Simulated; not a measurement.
A run of the program:

Contents of input.yaml:

```yaml
crystal:
  lattice:
    - [-3.2455251747, 3.2455251747, 2.01502802]
    - [3.2455251747, -3.2455251747, 2.01502802]
    - [3.2455251747, 3.2455251747, -2.01502802]
  atoms:
    - { symbol: Au, position: [0.20474355, 0.60341642, 0.80815997] }
    - { symbol: Au, position: [0.79525645, 0.39658358, 0.19184003] }
    - { symbol: Au, position: [0.60341642, 0.79525645, 0.39867287] }
    - { symbol: Au, position: [0.39658358, 0.20474355, 0.60132713] }
    - { symbol: V, position: [0.0, 0.0, 0.0], spin: 2.0 }
hamiltonian:
  xc: pbe
  pseudopotentials: { kind: paw }
magnetization:
  spin_polarized: true
kpoints:
  mp_grid: { grid: [8, 8, 8] }
scf:
  occupations: { method: fermi_dirac, width: 0.05 }
output:
  forces: true
  stress: true
  eigenvalues: true
```

Potentials or basis: built-in PAW.

Run with:

```sh
$ dft run input.yaml --threads 2 --pin off --max-ram 5120MiB --backend cpu --events-out ev --progress --plain --runs-dir out
```

Hardware: 2 threads of AMD EPYC 7B13 (Zen 3), with other jobs on the host.

Q: How long does it take, and how much memory?

A: Wall time 20 s on 2 threads of AMD EPYC 7B13 (Zen 3), on a shared host, peak memory 0.8 GiB. Counts: scf iterations 12, plane waves 1671, k points 78, bands 55.
